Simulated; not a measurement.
Which YAML input does this script hand to the engine? (Python API)

The script, `dfpt_sns.py`:
```python
"""Zone-centre and zone-boundary phonons of SnS by linear response."""

from dataclasses import dataclass
from pathlib import Path
import warnings

import dft as az
import numpy as np


@dataclass(frozen=True)
class RunConfig:
    functional: str = "pbesol"
    filling: str = "fixed"
    mesh: tuple[int, ...] = (6, 6, 6)


opts = RunConfig()

warnings.simplefilter("ignore", az.DeckWarning)

vectors = np.array([
    [0.0, 2.9, 2.9],
    [2.9, 0.0, 2.9],
    [2.9, 2.9, 0.0],
])
crystal = (
    az.Lattice.of(vectors)
    .atom("Sn", [0.5, 0.5, 0.5])
    .atom("S", [0.0, 0.0, 0.0])
)

job = (
    crystal.calculation()
    .functional(opts.functional)
    .pseudopotentials("paw")
    .basis(17 * az.Ha)
    .occupations(opts.filling)
    .kpoints(*opts.mesh)
    .phonons("dfpt", points=[(0, 0, 0), (0.5, 0.5, 0), (0, 0, 0.5)])
)
res = job.run(threads=1, runs_dir="runs")
ph = res.phonons

for q in ph.qpoints:
    thz = np.asarray(q.omega_inv_cm) / 33.35641
    print("q = ({:.2f}, {:.2f}, {:.2f})".format(*q.q_frac), np.round(thz, 2) + 0.0, "THz")
```

Output of `python dfpt_sns.py`:
```text
q = (0.00, 0.00, 0.00) [-0.62 -0.62 -0.62  0.    0.    0.  ] THz
q = (0.50, 0.50, 0.00) [0.44 1.19 1.19 2.48 2.48 3.38] THz
q = (0.00, 0.00, 0.50) [1.98 1.98 4.09 5.64 5.64 6.44] THz
```

`input.yaml`:
```yaml
crystal:
  lattice:
    - [0.0, 2.9, 2.9]
    - [2.9, 0.0, 2.9]
    - [2.9, 2.9, 0.0]
  atoms:
    - { symbol: Sn, position: [0.5, 0.5, 0.5] }
    - { symbol: S, position: [0.0, 0.0, 0.0] }
basis:
  ecutwfc: 462.593566181796
kpoints:
  mp_grid:
    grid: [6, 6, 6]
hamiltonian:
  xc: pbesol
  pseudopotentials:
    kind: paw
scf:
  occupations:
    method: fixed
phonons:
  method: dfpt
  qpoints:
    - [0.0, 0.0, 0.0]
    - [0.5, 0.5, 0.0]
    - [0.0, 0.0, 0.5]
```

The cell isn't relaxed first, so the values belong to this volume. No non-analytic term is added, so at the zone centre the longitudinal optical modes of a polar crystal aren't split off. The structure is a deposited one; some such entries were measured under pressure or heat, so a shift against it needn't be the functional's error alone. The structure is taken as given; imaginary modes can come from an unrelaxed or unstable start. Wall time of the script: 30 s on 1 thread of Arm Neoverse V1 (shared host), peak memory 0.56 GiB.
